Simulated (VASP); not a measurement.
ZnSe under changes of volume

One of the cells (22.843 Å³/atom); the others are scaled copies at fixed shape and fractional positions:

```xyz
4
Lattice="4.0064 0.0000 0.0000 -2.0032 3.4696 0.0000 0.0000 0.0000 6.5732" Properties=species:S:1:pos:R:3 pbc="T T T"
Se    2.0032    1.1565    5.8173
Se    0.0000    2.3131    2.5307
Zn    2.0032    1.1565    3.2866
Zn    0.0000    2.3131    0.0000
```

Measurements of this composition are mostly on another form, of space group No. 216.

| Item | Value |
| --- | --- |
| Program | VASP 6.6.1 |
| Functional | PBE |
| Potentials or basis | VASP PAW PBE potentials, release 64 (Se, Zn) |
| Cutoff | 520 eV |
| k mesh | 8 × 8 × 4 |
| Occupations | fermi-dirac, width 0.05 eV |
| Spin | no spin polarisation |

```csv
volume (Å³/atom),energy over the lowest point (meV/atom),pressure (GPa),gap on the mesh (eV),largest force (eV/Å)
21.051,65.74,8.8,1.71,0.453
21.499,43.85,6.9,1.62,0.421
21.947,26.95,5.2,1.52,0.392
22.843,6.17,2.3,1.35,0.340
23.291,?,?,?,?
23.739,0.00,0.0,1.18,0.294
```

Question: What does the run at 23.291 Å³/atom give?

Answer: Energy over the lowest point 1.45 meV/atom; pressure 1.1 GPa; gap on the mesh 1.26 eV; largest force 0.317 eV/Å.

Worked out: A Birch-Murnaghan fit of order 3 (a polynomial in V^(-2/3)) to the other rows has its minimum at 23.73 Å³/atom with B0 = V·E''(V) = 56 GPa and B' = 4.5 at fixed shape and positions, which overstates the stiffness. It gives 1.44 meV/atom at 23.291 Å³/atom, against the run's 1.45, and -dE/dV = 1.1 GPa, against 1.1. A straight line through the other rows of the gap, of slope -4.41 eV per unit of ln V (its deformation potential), gives 1.26 eV, against the run's 1.26.

Energies are extrapolated to zero smearing.

Spin-orbit coupling on Se is left out.

Cost: 5 timed runs behind this (PBE equation of state; inputs of 4 atoms) took 47 to 82 s of wall time each (median 53 s), on one MPI rank of Intel Xeon Platinum 8488C (Sapphire Rapids). Launch command: `mpirun -np 1 vasp_std > vasp.out`. The hosts were shared with other jobs, which can slow a run.
